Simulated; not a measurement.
# Ti2O: all-electron results

```
CELL_PARAMETERS angstrom
2.91940 0.00000 0.00000
-1.45970 2.52827 0.00000
0.00000 0.00000 4.71300
ATOMIC_POSITIONS crystal
Ti 0.66667 0.33333 0.27874
Ti 0.33333 0.66667 0.72126
O 0.00000 0.00000 0.00000
```

Atoms are numbered in the order listed.

The geometry is COD entry 1532773, unchecked; take it as a test cell.

All numbers are computed: DFT, PBE, all-electron LAPW, scalar-relativistic; DFT, PBE, PAW with the program's default frozen-core files, scalar-relativistic.

For LAPW: a Γ-centred 13×13×7 k mesh, Fermi–Dirac smearing of 0.05 eV, basis error target 1 meV/atom, no spin polarisation. PAW takes a cutoff of 420 eV at this cell. The runs share mesh, smearing and spin set-up. Values come from LAPW unless marked.

```json
{"Pressure at this cell": "11.90 GPa", "Band gap": "none: bands cross the Fermi level, a metal", "Stress xx, yy, zz (compression positive)": "9.92, 9.92, 15.86 GPa", "Largest force": "1.096 eV/Å on Ti1", "Density of states at the Fermi level (0.2 eV bin)": "0.81 states/eV per cell", "Löwdin charges (with 0.23 e of the cell spilling out of the atomic basis, so their sizes and signs hang on that basis)": "Ti1 0.48, O3 -0.73 e", "Bader charges (from the PAW run)": "Ti1 +0.70, O3 -1.39 e", "Volume per atom": "11.60 Å³"}
```

Timing: of two timed runs behind this (inputs of 3 atoms), the shorter needed 38 s of wall time and the longer 51 s, on one thread (processor not recorded). Launch command: `dft run input.yaml --threads 1 --pin off --max-ram 3072MiB --backend cpu --events-out ev --progress --plain --runs-dir out`. The program was a development build.
